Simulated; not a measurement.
# KFe2As2 (I4/mmm): from the first guess to the electronic structure

What volume does KFe2As2 (I4/mmm) take, and is it a metal or an insulator at this level? The pressure is brought towards zero step by step, and the electronic structure follows.

Program: an electronic-structure code. Level of theory: DFT PBE, scalar-relativistic, plane waves, PAW. These are calculated values, not measurements.

Spin polarisation is switched off on purpose; where the compound carries moments, volume, stiffness and gap are then not the real material's.

**Experimental background.**

“Superconductivity in a 122-type Fe-based compound (La,Na,K)Fe2As2”, 2018, pmc:6235837 quotes, for a powder of KFe2As2: lattice constant a 3.8414 ± 0.0001 Å; lattice constant c 13.837 ± 0.001 Å.

The runs below are set against these values where they give the same quantity.

## (1) The structure to begin with

The structure is tetragonal, space group I4/mmm (No. 139). The conventional cell has a = 3.661 Å, b = 3.661 Å, c = 13.353 Å, α = 90.00°, β = 90.00°, γ = 90.00°. Around K (site symmetry 4/mmm) lie 8 As at 3.30 Å and 4 K at 3.66 Å. Fe (site symmetry -4m2) is surrounded by 4 As at 2.24 Å. As (site symmetry 4mm) is surrounded by 4 Fe at 2.24 Å.

Coordinates:

```
CELL_PARAMETERS angstrom
-1.83070 1.83070 6.67669
1.83070 -1.83070 6.67669
1.83070 1.83070 -6.67669
ATOMIC_POSITIONS crystal
K 0.00000 0.00000 0.00000
Fe 0.75000 0.25000 0.50000
Fe 0.25000 0.75000 0.50000
As 0.34655 0.34655 0.00000
As 0.65345 0.65345 0.00000
```

## (2) Full relaxation

Contents of input.yaml:

```yaml
crystal:
  lattice:
    - [-1.83070088, 1.83070088, 6.67669297]
    - [1.83070088, -1.83070088, 6.67669297]
    - [1.83070088, 1.83070088, -6.67669297]
  atoms:
    - { symbol: K, position: [0.0, 0.0, 0.0] }
    - { symbol: Fe, position: [0.75, 0.25, 0.5] }
    - { symbol: Fe, position: [0.25, 0.75, 0.5] }
    - { symbol: As, position: [0.34654986, 0.34654986, 0.0] }
    - { symbol: As, position: [0.65345014, 0.65345014, 0.0] }
basis:
  ecutwfc: 420
  ecutrho_ratio: 4
kpoints:
  mp_grid: { grid: [16, 16, 16] }
hamiltonian:
  xc: pbe
scf:
  occupations: { method: gaussian, width: 0.05 }
output:
  forces: true
  stress: true
  eigenvalues: true
relax:
  f_tol: 0.01
  max_steps: 60
  cell: { stress_tol: 0.04 }
```

On the command line:

```console
dft run input.yaml --threads 1 --pin off --max-ram 2560MiB --backend cpu --events-out ev --progress --plain --runs-dir out
```

Log:

```text
Warning: RAYON_NUM_THREADS=1 ignored (pool sized by the plan → 1); use --threads N
basis.fft_grid_basis auto: the FFT boxes are laid along the combinations [[1, 0, 1], [0, 1, 1], [0, 0, 1]] of the cell's own vectors, 3.661, 3.661 and 7.161 Å long. The dense box has 25×25×48 points. Along the cell's own vectors, as sized, it would have 48×48×48, 3.69 times as many. Of the 16 symmetry operations that the crystal satisfies within crystal.symmetry.tolerance (time reversal apart; of a slab, those that keep its plane) the dense box along the cell's own vectors carries 16, and the one as laid loses 12 of those. basis.fft_grid_basis: typed keeps the cell's own vectors: state it where this run's energies or levels are differenced outside the engine with another run's, or held beside a run that keeps those vectors.
Engine: dft, aarch64-unknown-linux-gnu
Pseudopotentials: kind: paw
Pseudopotential: K, paw, valence charge 9, recommended cutoff 420 eV (normal), K.paw
Pseudopotential: Fe, paw, valence charge 16, recommended cutoff 420 eV (normal), Fe.paw
Pseudopotential: As, paw, valence charge 15, recommended cutoff 420 eV (normal), As.paw
Functional definition: PBE
  parameter kappa = 0.804
  parameter beta = 0.06672455060314922
  exchange = pbe_x(kappa = kappa, mu = beta*pi^2/3)
  correlation = pbe_c(beta = beta)
Crystal: 5 atoms, lattice volume = 89.507 Å³
Basis set: ecut = 420 eV, 1731 PW (Γ), FFT grids on a1+a3, a2+a3, a3, exchange–correlation on 50×50×96 points (8 copies of the dense FFT grid, shifted against one another)
Bands: 43, of which v1, the nominal top of the filled ones, is band 36 counted from 1 (35 counted from 0)
Symmetry: 16 space group operations
Space group: I4/mmm (ITA 139), of the structure as read, at distance tolerance 4.5e-5 Å
k-points: 349 of 4096
Non-local potential: K, projectors of the file, l = 0: 3, l = 1: 2, l = 2: 2
Non-local potential: Fe, projectors of the file, l = 0: 3, l = 1: 2, l = 2: 3, l = 3: 1
Non-local potential: As, projectors of the file, l = 0: 2, l = 1: 2, l = 2: 3, l = 3: 1
PAW form: soft (Blöchl's): semilocal exchange-correlation on the pseudo side does not see the compensation charge
PAW one-centre angular grid: K, 110 points (default); XC on 64 Gauss nodes
PAW one-centre angular grid: Fe, 590 points (default); XC on 64 Gauss nodes
PAW one-centre angular grid: As, 590 points (default); XC on 64 Gauss nodes
Initial density: superposition of atomic densities (neutral atoms: chi_scale 0, normalization atom), corrected by the library's trained network
Initial wavefunctions: pseudopotential atomic-orbital guess
Functional: x = pbe(κ = 0.804, μ = 0.2195149727645171), c = pbe(β = 0.06672455060314922)
SCF iter   1: F=—  HF=-20212.082384 eV  |F-HF|=—  |Δ(HF+E_count)|=         —  Δρ=7.84e-3  dr2=5.38e-2  ethr=1.77e-3  ⟨swp⟩=6.6  Hψ=56358  notcnv=0  defer=5
preconditioner: auto → LDOS  [metal: Δε(μ)=0.004 eV  Ē_g=8.705 eV  σ=0.050 eV  W_gap=0.05  n_scr=32 (ndim 8)  ℏωp=22.5 eV  f_vac=0.042  D(μ)=4.06/eV (n_scr^D=34)  β→1.0]
SCF iter   2: F=—  HF=-20212.085780 eV  |F-HF|=—  |Δ(HF+E_count)|=   3.40e-3  Δρ=1.02e-2  dr2=7.23e-2  ethr=7.58e-5  ⟨swp⟩=2.0  Hψ=23295  notcnv=0  defer=1000
SCF iter   3: F=—  HF=-20212.076707 eV  |F-HF|=—  |Δ(HF+E_count)|=   9.07e-3  Δρ=1.87e-3  dr2=2.08e-3  ethr=7.58e-5  ⟨swp⟩=2.0  Hψ=18523  notcnv=0  defer=1000
SCF iter   4: F=—  HF=-20212.076427 eV  |F-HF|=—  |Δ(HF+E_count)|=   2.80e-4  Δρ=6.42e-4  dr2=2.00e-4  ethr=2.93e-6  ⟨swp⟩=2.0  Hψ=19244  notcnv=0  defer=1000
SCF iter   5: F=—  HF=-20212.076371 eV  |F-HF|=—  |Δ(HF+E_count)|=   5.67e-5  Δρ=1.00e-4  dr2=7.03e-6  ethr=2.82e-7  ⟨swp⟩=2.0  Hψ=17973  notcnv=0  defer=1000
SCF iter   6: F=—  HF=-20212.076356 eV  |F-HF|=—  |Δ(HF+E_count)|=   1.41e-5  Δρ=3.52e-5  dr2=1.07e-6  ethr=9.90e-9  ⟨swp⟩=2.0  Hψ=18142  notcnv=0  defer=1000
SCF iter   7: F=-20212.076356 eV  HF=-20212.076356 eV  |F-HF|=2.12e-9  |Δ(HF+E_count)|=   2.93e-8  Δρ=4.30e-6  dr2=1.22e-8  ethr=1.41e-10  ⟨swp⟩=7.6  Hψ=67909  notcnv=0
SCF 1 converged in 7 iterations: F = -20212.076356 eV  dr2 = 1.22e-8
relax step   1: F+E_penalty+E_count = -20212.07635643 eV  Δ(F+E_penalty+E_count) = +0.000e0 eV  max|allowed force component| = 1.596e0 eV/Å  Δτ_max = 0.0000 Å  P = +11.720 GPa  Ω = 89.507 Å³  (7 SCF iters, dr2 threshold 1.00e-7 eV, accepted)
Crystal: 5 atoms, lattice volume = 96.029 Å³
Basis set: ecut = 420 eV, 1875 PW (Γ), FFT grids on a1+a3, a2+a3, a3, exchange–correlation on 50×50×96 points (8 copies of the dense FFT grid, shifted against one another)
Initial density: handed on by an earlier stage of this run
Initial wavefunctions: those handed on with the density
iter 1 solved again at ethr=5.68e-5 eV; its pass at ethr=3.10e-3 eV (dr2=4.03e-2 eV) is discarded
SCF iter   1: F=—  HF=-20212.368938 eV  |F-HF|=—  |Δ(HF+E_count)|=         —  Δρ=3.87e-3  dr2=4.04e-2  ethr=5.68e-5  ⟨swp⟩=1.2  Hψ=69744  notcnv=0
preconditioner: auto → LDOS  [metal: Δε(μ)=0.009 eV  Ē_g=8.413 eV  σ=0.050 eV  W_gap=0.10  n_scr=32 (ndim 8)  ℏωp=21.8 eV  f_vac=0.058  D(μ)=5.14/eV (n_scr^D=50)  β→1.0]
SCF iter   2: F=—  HF=-20212.369446 eV  |F-HF|=—  |Δ(HF+E_count)|=   5.08e-4  Δρ=4.58e-3  dr2=3.01e-2  ethr=5.68e-5  ⟨swp⟩=3.0  Hψ=33097  notcnv=0
SCF iter   3: F=—  HF=-20212.360550 eV  |F-HF|=—  |Δ(HF+E_count)|=   8.90e-3  Δρ=2.24e-3  dr2=3.58e-3  ethr=4.24e-5  ⟨swp⟩=2.8  Hψ=24642  notcnv=0
SCF iter   4: F=—  HF=-20212.360137 eV  |F-HF|=—  |Δ(HF+E_count)|=   4.14e-4  Δρ=2.95e-4  dr2=8.64e-5  ethr=5.04e-6  ⟨swp⟩=2.0  Hψ=18272  notcnv=0
SCF iter   5: F=—  HF=-20212.360134 eV  |F-HF|=—  |Δ(HF+E_count)|=   2.55e-6  Δρ=1.90e-4  dr2=3.33e-5  ethr=1.22e-7  ⟨swp⟩=2.1  Hψ=19586  notcnv=0
SCF iter   6: F=—  HF=-20212.360133 eV  |F-HF|=—  |Δ(HF+E_count)|=   1.24e-6  Δρ=9.59e-5  dr2=8.21e-6  ethr=4.69e-8  ⟨swp⟩=1.0  Hψ=15004  notcnv=0
SCF iter   7: F=-20212.360132 eV  HF=-20212.360132 eV  |F-HF|=3.15e-7  |Δ(HF+E_count)|=   9.57e-7  Δρ=1.89e-5  dr2=3.49e-7  ethr=7.04e-10  ⟨swp⟩=4.0  Hψ=68484  notcnv=0
SCF 2 converged in 7 iterations: F = -20212.360132 eV  dr2 = 3.49e-7
relax step   2: F+E_penalty+E_count = -20212.36013161 eV  Δ(F+E_penalty+E_count) = -2.838e-1 eV  max|allowed force component| = 6.115e-1 eV/Å  Δτ_max = 0.0092 Å  P = +3.692 GPa  Ω = 96.029 Å³  energy of the carried Pulay correction = -1.608e-3 eV  (7 SCF iters, dr2 threshold 5.00e-7 eV, accepted)
Crystal: 5 atoms, lattice volume = 98.606 Å³
Basis set: ecut = 420 eV, 1907 PW (Γ), FFT grids on a1+a3, a2+a3, a3, exchange–correlation on 50×50×96 points (8 copies of the dense FFT grid, shifted against one another)
iter 1 solved again at ethr=1.06e-5 eV; its pass at ethr=3.10e-3 eV (dr2=7.50e-3 eV) is discarded
SCF iter   1: F=—  HF=-20212.402455 eV  |F-HF|=—  |Δ(HF+E_count)|=         —  Δρ=1.81e-3  dr2=7.35e-3  ethr=1.06e-5  ⟨swp⟩=1.7  Hψ=77376  notcnv=0
preconditioner: auto → LDOS  [metal: Δε(μ)=0.005 eV  Ē_g=8.293 eV  σ=0.050 eV  W_gap=0.05  n_scr=32 (ndim 8)  ℏωp=21.5 eV  f_vac=0.059  D(μ)=5.46/eV (n_scr^D=50)  β→1.0]
SCF iter   2: F=—  HF=-20212.401980 eV  |F-HF|=—  |Δ(HF+E_count)|=   4.75e-4  Δρ=9.57e-4  dr2=3.63e-3  ethr=1.03e-5  ⟨swp⟩=2.0  Hψ=21164  notcnv=0
SCF iter   3: F=—  HF=-20212.401282 eV  |F-HF|=—  |Δ(HF+E_count)|=   6.97e-4  Δρ=5.74e-4  dr2=2.07e-4  ethr=5.11e-6  ⟨swp⟩=2.0  Hψ=19603  notcnv=0
SCF iter   4: F=—  HF=-20212.401236 eV  |F-HF|=—  |Δ(HF+E_count)|=   4.67e-5  Δρ=2.55e-4  dr2=5.42e-5  ethr=2.91e-7  ⟨swp⟩=2.1  Hψ=19860  notcnv=0
SCF iter   5: F=—  HF=-20212.401232 eV  |F-HF|=—  |Δ(HF+E_count)|=   3.24e-6  Δρ=1.09e-4  dr2=1.07e-5  ethr=7.63e-8  ⟨swp⟩=1.1  Hψ=15025  notcnv=0
SCF iter   6: F=—  HF=-20212.401232 eV  |F-HF|=—  |Δ(HF+E_count)|=   5.89e-7  Δρ=3.84e-5  dr2=1.63e-6  ethr=1.51e-8  ⟨swp⟩=1.3  Hψ=15170  notcnv=0
SCF iter   7: F=-20212.401232 eV  HF=-20212.401232 eV  |F-HF|=1.45e-8  |Δ(HF+E_count)|=   6.80e-8  Δρ=7.15e-6  dr2=2.53e-8  ethr=7.04e-10  ⟨swp⟩=5.5  Hψ=63527  notcnv=0
SCF 3 converged in 7 iterations: F = -20212.401232 eV  dr2 = 2.53e-8
relax step   3: F+E_penalty+E_count = -20212.40123167 eV  Δ(F+E_penalty+E_count) = -4.110e-2 eV  max|allowed force component| = 1.058e-1 eV/Å  Δτ_max = 0.0111 Å  P = +0.541 GPa  Ω = 98.606 Å³  energy of the carried Pulay correction = -2.213e-3 eV  (7 SCF iters, dr2 threshold 5.00e-7 eV, accepted)
[... 9 lines left out ...]
relax step   4: F+E_penalty+E_count = -20212.40239261 eV  Δ(F+E_penalty+E_count) = -1.161e-3 eV  max|allowed force component| = 1.826e-2 eV/Å  Δτ_max = 0.0027 Å  P = +0.027 GPa  Ω = 99.058 Å³  energy of the carried Pulay correction = -2.318e-3 eV  (5 SCF iters, dr2 threshold 5.00e-7 eV, accepted)
[... 10 lines left out ...]
relax step   5: F+E_penalty+E_count = -20212.40268402 eV  Δ(F+E_penalty+E_count) = -2.914e-4 eV  max|allowed force component| = 1.223e-2 eV/Å  Δτ_max = 0.0003 Å  P = -0.014 GPa  Ω = 99.148 Å³  energy of the carried Pulay correction = -2.338e-3 eV  (5 SCF iters, dr2 threshold 5.85e-8 eV, accepted)
[... 11 lines left out ...]
relax step   6: F+E_penalty+E_count = -20212.40280418 eV  Δ(F+E_penalty+E_count) = -1.202e-4 eV  max|allowed force component| = 1.319e-3 eV/Å  Δτ_max = 0.0021 Å  P = -0.005 GPa  Ω = 99.078 Å³  energy of the carried Pulay correction = -2.322e-3 eV  (6 SCF iters, dr2 threshold 9.35e-9 eV, accepted)
[... 14 lines left out ...]
relax step   7: F+E_penalty+E_count = -20212.40724021 eV  Δ(F+E_penalty+E_count) = -4.436e-3 eV  max|allowed force component| = 1.584e-3 eV/Å  Δτ_max = 0.0000 Å  P = +0.097 GPa  Ω = 99.078 Å³  stress off target by 1.19e-1 GPa  SCF on the basis re-selected at this cell (its energy is not comparable with the rows above)  (9 SCF iters)
[... 11 lines left out ...]
relax step   8: F+E_penalty+E_count = -20212.40729599 eV  Δ(F+E_penalty+E_count) = -5.578e-5 eV  max|allowed force component| = 5.576e-5 eV/Å  Δτ_max = 0.0021 Å  P = +0.017 GPa  Ω = 99.288 Å³  energy of the carried Pulay correction = -3.878e-5 eV  (5 SCF iters, dr2 threshold 3.53e-8 eV, accepted)
iter 1 solved again at ethr=1.14e-7 eV; its pass at ethr=3.10e-3 eV (dr2=8.09e-5 eV) is discarded
SCF iter   1: F=—  HF=-20212.406308 eV  |F-HF|=—  |Δ(HF+E_count)|=         —  Δρ=2.45e-4  dr2=1.32e-6  ethr=1.14e-7  ⟨swp⟩=3.0  Hψ=91671  notcnv=0
preconditioner: auto → LDOS  [metal: Δε(μ)=0.008 eV  Ē_g=8.269 eV  σ=0.050 eV  W_gap=0.09  n_scr=32 (ndim 8)  ℏωp=21.4 eV  f_vac=0.059  D(μ)=5.57/eV (n_scr^D=50)  β→1.0]
SCF iter   2: F=—  HF=-20212.407332 eV  |F-HF|=—  |Δ(HF+E_count)|=   1.02e-3  Δρ=1.44e-5  dr2=4.77e-7  ethr=1.85e-9  ⟨swp⟩=2.0  Hψ=22865  notcnv=0
SCF iter   3: F=—  HF=-20212.407332 eV  |F-HF|=—  |Δ(HF+E_count)|=   4.63e-8  Δρ=8.02e-6  dr2=9.22e-8  ethr=6.72e-10  ⟨swp⟩=2.0  Hψ=18603  notcnv=0
SCF iter   4: F=—  HF=-20212.407332 eV  |F-HF|=—  |Δ(HF+E_count)|=   1.57e-8  Δρ=1.05e-6  dr2=3.77e-9  ethr=1.30e-10  ⟨swp⟩=1.5  Hψ=15211  notcnv=0
SCF iter   5: F=—  HF=-20212.407332 eV  |F-HF|=—  |Δ(HF+E_count)|=  3.57e-10  Δρ=1.48e-6  dr2=1.49e-9  ethr=5.32e-12  ⟨swp⟩=2.3  Hψ=21849  notcnv=0
SCF iter   6: F=-20212.407332 eV  HF=-20212.407332 eV  |F-HF|=3.64e-12  |Δ(HF+E_count)|=  1.96e-10  Δρ=1.15e-7  dr2=1.35e-11  ethr=1.00e-12  ⟨swp⟩=3.4  Hψ=59848  notcnv=0
SCF 9 converged in 6 iterations: F = -20212.407332 eV  dr2 = 1.35e-11
relax step   9: F+E_penalty+E_count = -20212.40733241 eV  Δ(F+E_penalty+E_count) = -3.642e-5 eV  max|allowed force component| = 1.123e-4 eV/Å  Δτ_max = 0.0000 Å  P = +0.017 GPa  Ω = 99.288 Å³  stress off target by 2.40e-2 GPa  SCF on the basis re-selected at this cell (its energy is not comparable with the rows above)  (6 SCF iters)
basis re-selected at this cell: Δ(F+E_penalty+E_count) = -3.642e-5 eV, ΔP = -0.000 GPa vs the last step (what re-selecting the basis moved, of the pressure what is left beyond the Pulay correction that the steps carried, after the strain that the cell walked since its last selection, with what the two solves' SCF thresholds leave and, on support functions, any second-order correction that the steps lacked; it is no measure of the basis error at this ecutwfc). This SCF's stress stands 2.40e-2 GPa from its target on what of the cell is left free (relax.cell.stress_tol is 4.00e-2 GPa) and its largest allowed force component is 1.12e-4 eV/Å (relax.f_tol is 1.00e-2 eV/Å): within both
SCF converged after 6 iterations
Free energy (F): -20212.407332 eV
Harris-Foulkes:  -20212.407332 eV  (|F-HF|=3.64e-12)
Internal energy: -20212.400366 eV  (E = F + TS)
E sigma→0 (E₀):  -20212.403849 eV
Entropy (-TS):   -0.006967 eV (-1.393 meV/atom)
Fermi energy:    10.137086 eV
--- Per-component energies (eV) ---
  E_band       = -1192.348294
  E_kinetic    = 1172.260360
  E_local      = -12930.555867  (includes V_loc(G=0)·N_el)
  E_nonlocal   = -893.342439
  E_hartree    = 6126.658866
  E_xc         = -531.669289
  E_vxc        = -630.181379  (∫ρ·V_xc dr)
  E_paw        = -7185.087346  (= ΣΔE_a)
  E_vpaw       = -163.848038  (= ΣTr[D̂ρ^β])
  E_aug_tail   = 0.001699  (compensation charges beyond the density's cutoff)
  E_ewald      = -5970.666350
  E_smearing   = -0.006967  (= −TS)
  E_closure    = 0.000000  (closes the sum)
  Σ components = -20212.407332   (vs F -20212.407332, Δ=0.00e0)
--- Forces (eV/Å), atoms counted from 1 ---
  atom   1  K      0.00000000     0.00000000     0.00000000
  atom   2  Fe     0.00000000     0.00000000     0.00000000
  atom   3  Fe     0.00000000    -0.00000000     0.00000000
  atom   4  As     0.00000000    -0.00000000    -0.00011234
  atom   5  As     0.00000000     0.00000000     0.00011234
  max |Σ_I F_I| component: 2.60e-18 eV/Å
--- Stress (GPa, compression-positive) ---
        0.013775       0.000000       0.000000
        0.000000       0.013775       0.000000
        0.000000      -0.000000       0.023994
  P = ⅓ Tr σ = 0.0172 GPa (0.172 kbar)
--- Band table (eV; the first three rows and the last of 349) ---
  k-point 0: bands = ["-76.2758", "-76.2506", "-42.4991", "-42.4991", "-42.3818", "-42.3818", "-42.2263", "-42.1989", "-24.9052", "-24.9020", "-24.8892", "-24.8892", "-24.8892", "-24.8892", "-24.8892", "-24.8880", "-24.8708", "-24.8707", "-20.4823", "-4.0349", "-3.8985", "-3.8985", "-1.9265", "-0.3990", "5.4874", "6.4188", "7.1487", "7.1487", "7.8649", "8.3120", "8.3120", "9.6704", "9.7691", "10.3950", "10.7263", "10.7263", "11.1360", "12.4565", "13.5227", "13.5227", "13.5960", "13.9874", "15.3777"]
  k-point 1: bands = ["-76.2753", "-76.2511", "-42.4997", "-42.4942", "-42.3869", "-42.3813", "-42.2258", "-42.1994", "-24.9050", "-24.9019", "-24.8894", "-24.8893", "-24.8893", "-24.8892", "-24.8892", "-24.8880", "-24.8708", "-24.8706", "-20.4806", "-4.0275", "-3.9154", "-3.9083", "-1.8646", "-0.3924", "5.5573", "6.4528", "7.0466", "7.1693", "7.9134", "8.1406", "8.2849", "9.6853", "9.7688", "10.3488", "10.5579", "10.5684", "11.2570", "12.4987", "12.9364", "13.0270", "14.2800", "14.5000", "15.4642"]
  k-point 2: bands = ["-76.2739", "-76.2525", "-42.5014", "-42.4803", "-42.4014", "-42.3801", "-42.2242", "-42.2008", "-24.9045", "-24.9017", "-24.8898", "-24.8896", "-24.8893", "-24.8892", "-24.8892", "-24.8882", "-24.8706", "-24.8704", "-20.4757", "-4.0073", "-3.9590", "-3.9360", "-1.6884", "-0.3718", "5.7485", "6.5541", "6.8000", "7.2275", "7.6971", "8.0326", "8.2125", "9.7112", "9.7536", "10.2123", "10.2238", "10.2874", "11.4000", "12.4107", "12.4667", "12.5231", "14.9379", "15.1386", "15.7253"]
  k-point 348: bands = ["-76.2758", "-76.2506", "-42.4991", "-42.4991", "-42.3818", "-42.3818", "-42.2263", "-42.1989", "-24.9052", "-24.9020", "-24.8892", "-24.8892", "-24.8892", "-24.8892", "-24.8892", "-24.8880", "-24.8709", "-24.8706", "-20.4823", "-4.0705", "-3.8985", "-3.8985", "-1.7177", "-0.6355", "5.9443", "6.1544", "7.1317", "7.1317", "7.8650", "8.3300", "8.3300", "9.7380", "10.3457", "10.3954", "10.4208", "10.7604", "10.7604", "11.1360", "13.4487", "13.4487", "14.2566", "14.7441", "15.3825"]
--- Relaxed structure (7 steps of the walk, 7 accepted, 2 SCFs on fresh bases) ---
  F+E_penalty+E_count = -20212.40733241 eV   max|allowed force component| = 1.123e-4 eV/Å   (the final SCF, on the basis selected at the relaxed cell)
  cell:  # Å, volume = 99.2882 Å³
    - [-1.8909938525973378, 1.8909938525973378, 6.941566704302757]
    - [1.8909938525973378, -1.8909938525973378, 6.941566704302757]
    - [1.8909938525973378, 1.8909938525973378, -6.941566704302757]
  atoms:
    - { symbol: K, position: [-1.948633272233046e-20, -1.948633272233104e-20, -1.639401704623789e-33] }
    - { symbol: Fe, position: [0.75, 0.25000000000000006, 0.5] }
    - { symbol: Fe, position: [0.25000000000000006, 0.75, 0.5] }
    - { symbol: As, position: [0.3469227991698579, 0.3469227991698579, -3.718989322895999e-34] }
    - { symbol: As, position: [0.6530772008301421, 0.6530772008301421, -7.933647578115539e-34] }
```

Run time: 12 min. Hardware: 1 thread of Arm Neoverse V1, shared host; peak memory 1.2 GiB.

The steps of the relaxation:

```csv
step,energy from step 1 (meV/atom),largest force component (eV/Å),pressure (GPa),volume (Å³/atom)
1,0.0,1.596,11.72,17.901
2,-56.8,0.612,3.69,19.206
3,-65.0,0.106,0.54,19.721
4,-65.2,0.018,0.03,19.812
5,-65.3,0.012,-0.01,19.830
6,-65.3,0.001,-0.01,19.816
7,-66.2,0.002,0.10,19.816
8,-66.2,0.000,0.02,19.858
9,-66.2,0.000,0.02,19.858
```

Step 1 is the start. Step 7 repeats a cell on a basis chosen anew, so the energy can jump there without a move. Step 9 repeats the geometry before it on a plane-wave basis chosen anew for the final cell, which leaves the energy as it was. The run keeps the 16 symmetry operations that it found, so it can't reach a distortion that breaks them.

Result: volume 19.858 Å³/atom, pressure 0.02 GPa, a metal on this mesh.

[end of part 1 of 2]
